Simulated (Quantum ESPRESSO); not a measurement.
Crystal: AlAs.

```
As Al
1.0
     0.00000    2.83040    2.83040
     2.83040    0.00000    2.83040
     2.83040    2.83040    0.00000
As Al
1 1
Direct
  0.75000 0.75000 0.75000
  0.00000 0.00000 0.00000
```

Base run:

* Program: Quantum ESPRESSO 7.5
* Functional: PBE
* Potentials or basis: GBRV 1.5 PBE
* Cutoff: 612 eV
* Density cutoff: 4898 eV
* k mesh: 8 × 8 × 8
* Occupations: fermi-dirac, width 0.05 eV
* Spin: no spin polarisation

Its results: band gap on the k mesh 1.43 eV, indirect (least direct gap 2.03 eV); pressure 2.8 GPa.

After a change of settings the same cell gave: band gap on the k mesh 1.32 eV, indirect (least direct gap 1.95 eV); pressure 0.7 GPa. Which change was it?
A. potentials or basis from GBRV 1.5 PBE to PseudoDojo 0.4 FR PBE standard; cutoff from 612 eV to 1143 eV; density cutoff from 4898 eV to 4572 eV; spin from no spin polarisation to spin-orbit coupling, no magnetisation; valence electrons from 8 to 18
B. functional from PBE to revPBE; potentials or basis from GBRV 1.5 PBE to PseudoDojo 0.4.1 SR PBE standard; cutoff from 612 eV to 1143 eV; density cutoff from 4898 eV to 4572 eV; valence electrons from 8 to 18
C. functional from PBE to PBEsol; potentials or basis from GBRV 1.5 PBE to GBRV 1.5 PBEsol

C.

Wall times with 2 atoms in the input: PBE band structure, 25 s; PBEsol band structure, 25 s; revPBE band structure, 59 s; PBE band structure with spin-orbit coupling, 4.5 min. They ran on one thread of Arm Neoverse V2. This isn't a like-for-like benchmark. The hosts were shared, so the times are rough.
